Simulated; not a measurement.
# TiRh: one input, then a changed one

The cell is COD entry 1523124, as deposited and not checked against the literature; nothing was relaxed. The listed cell was then made from it by scaling, straining or moving an atom.

First run: DFT, PBE, all-electron LAPW, scalar-relativistic.

Command: `dft run input.yaml --threads 1 --pin off --max-ram 2048MiB --backend cpu --events-out ev --progress --plain --runs-dir out` The run took 39 s on 1 thread of Arm Neoverse V1, on a shared host, peak memory 0.5 GiB.

```yaml
crystal:
  lattice:
    - [3.0496147299, 0.0, 0.0]
    - [0.0, 3.0496147299, 0.0]
    - [0.0, 0.0, 3.216]
  atoms:
    - { symbol: Ti, position: [0.5, 0.5, 0.5] }
    - { symbol: Rh, position: [0.0, 0.0, 0.0] }
kpoints:
  mp_grid: { grid: [11, 11, 10] }
scf:
  occupations: { method: fermi_dirac, width: 0.05 }
hamiltonian:
  xc: pbe
  pseudopotentials: { kind: all_electron, lapw: { basis_error: 0.001 } }
output:
  forces: true
  stress: true
  eigenvalues: true
```

Result: converged; pressure 0.83 GPa; 11 SCF iterations.

Spin polarisation is left out, and whether a magnetic state lies lower isn't shown here.

A second run of a changed input logged this at its end:

```
Error: inconsistent input (scf.occupations.method, magnetization): a σ = 0 step fill (method: fixed, or a smearing width below the step floor) cannot realise an odd electron count (39) without a locked total moment — the per-k integer fill puts the same N_el/2 bands in each spin channel; set magnetization.spin_polarized: true with magnetization.spin_locking.lock_magnetization: hard and an odd magnetization.initial_magnetization (the unpaired electron then fills one channel), or use a smearing method with a finite width, such as fermi_dirac
```

Q: What was wrong with the input?

A: Fixed occupations whatever the gap, by this change (others could give a like log):
```diff
@@ -10,5 +10,6 @@
   mp_grid: { grid: [11, 11, 10] }
 scf:
-  occupations: { method: fermi_dirac, width: 0.05 }
+  occupations: { method: fixed }
+  max_iter: 50
 hamiltonian:
   xc: pbe
```
